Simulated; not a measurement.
**CsAu: the crystal squeezed far**

An exercise on one series of results from a longer session: the logs are not shown, and one member is left open.

Program: an electronic-structure code. Level of theory: DFT, r2SCAN, PAW with the program's default frozen-core files, scalar-relativistic. These are calculated values, not measurements.

1 further run of the same task is left out (it didn't finish).

## The starting structure

Symmetry: Pm-3m, No. 221, cubic system. The conventional cell has a = 4.283 Å, b = 4.283 Å, c = 4.283 Å, α = 90.00°, β = 90.00°, γ = 90.00°. Around Cs (site symmetry m-3m) lie 8 Au at 3.71 Å. Au (site symmetry m-3m) has 8 Cs at 3.71 Å as nearest neighbours.

Structure file:

```
Cs Au
1.0
     4.28285    0.00000    0.00000
     0.00000    4.28285    0.00000
     0.00000    0.00000    4.28285
Cs Au
1 1
Direct
  0.00000 0.00000 0.00000
  0.50000 0.50000 0.50000
```

Whether this phase is the stable one at these pressures isn't tested.

Atoms are numbered in the order of the input: Cs1, Au2.

The first run:

input.yaml reads:

```yaml
crystal:
  lattice:
    - [4.28285436, 0.0, 0.0]
    - [0.0, 4.28285436, 0.0]
    - [0.0, 0.0, 4.28285436]
  atoms:
    - { symbol: Cs, position: [0.0, 0.0, 0.0] }
    - { symbol: Au, position: [0.5, 0.5, 0.5] }
kpoints:
  mp_grid: { grid: [7, 7, 7] }
scf:
  occupations: { method: fermi_dirac, width: 0.03 }
hamiltonian:
  xc: r2scan
  pseudopotentials: { kind: paw }
output:
  forces: true
  stress: true
relax:
  f_tol: 0.01
  max_steps: 30
```

On the command line:

```sh
> dft run input.yaml --threads 1 --pin off --max-ram 2048MiB --backend cpu --events-out ev --progress --plain --runs-dir out
```

Among the steps run: Atoms relaxed at the given volume, PAW; Volume scaled by 1, PAW; Atoms relaxed at 0.9 of the volume, PAW; Volume scaled by 0.9, PAW; Atoms relaxed at 0.7 of the volume, PAW; Volume scaled by 0.7, PAW; Atoms relaxed at 0.4 of the volume, PAW; Volume scaled by 0.4, PAW.

One of the session's tables, all rows but one given; the rest of the session is left out.

```
method  volume over the first  volume (Å³/atom)  pressure (GPa)
   PAW                      1            39.280           -0.08
   PAW                    0.9                 ?               ?
   PAW                    0.7            27.496           11.99
   PAW                    0.4            15.712          133.73
```

Q: Estimate the row for PAW, 0.9 from the others.

The run gave: volume (Å³/atom): 35.352; pressure (GPa): 1.78. In the column «volume (Å³/atom)» it lies between PAW, 0.7 (27.496) and PAW, 1 (39.280).

To keep in mind: A fit over so wide a range leans to the high pressures, so B₀ can be off by several per cent. The gap goes from 1.33 to none: pressure closes it at this level, in a cell held to this structure, which the real crystal may leave first. Spin-orbit coupling is left out, though the cell holds Au; in elements this heavy it can shift bands and gaps by tenths of an eV. Warnings in the runs' records: stress scf threshold loose, gradients without spin orbit.

Cost: 8 timed runs behind this (inputs of 2 atoms) took 2.9 to 10 s of wall time each (median 5.8 s), on one thread of Intel Xeon at 2.6 GHz (Ice Lake). The hosts were shared, and the program was a development build.
